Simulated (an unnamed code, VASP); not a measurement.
## Hf3H: VASP beside the unnamed code

```
Hf H
1.0
     3.12407    0.00000    0.00000
    -1.56203    2.70552    0.00000
     0.00000    0.00000   24.10158
Hf H
3 1
Direct
  0.66667 0.33333 0.35267
  0.33322 0.66644 0.45256
  0.00003 0.00006 0.55660
  0.33326 0.66651 0.60117
```

Alike in both runs: functional PBEsol; k mesh 9 × 9 × 1; occupations gaussian, width 0.1 eV; no spin polarisation.

The unnamed code relaxed the structure, and its values are those at the end. VASP's run is a single point on that final structure, the one shown.

```csv
,VASP,unnamed code
version,VASP 6.6.1,unnamed code
potentials or method,"VASP PAW PBE potentials, release 64 (Hf_pv, H)","scalar-relativistic, plane waves, PAW"
plane-wave cutoff (eV),520,420
valence electrons in the cell,31,79
```

VASP gave:

| Item | Value |
| --- | --- |
| gap on the k mesh at the Fermi level (eV) | none |
| rms of the force components (eV/Å) | 0.011 |

What did the unnamed code give for the same quantities?

gap on the k mesh at the Fermi level (eV): none; rms of the force components (eV/Å): 0.003.

A gap of «none» marks a metal or a gap that the smearing closes. The functional is the same, so the differences come from potentials, cutoffs and numerics. The two sets of potentials don't hold the same shells in valence.

Caveats: the PAW data sets were made with another functional, which shifts forces and pressure a little (VASP). Spin-orbit coupling is left out, which matters for the levels of Hf.
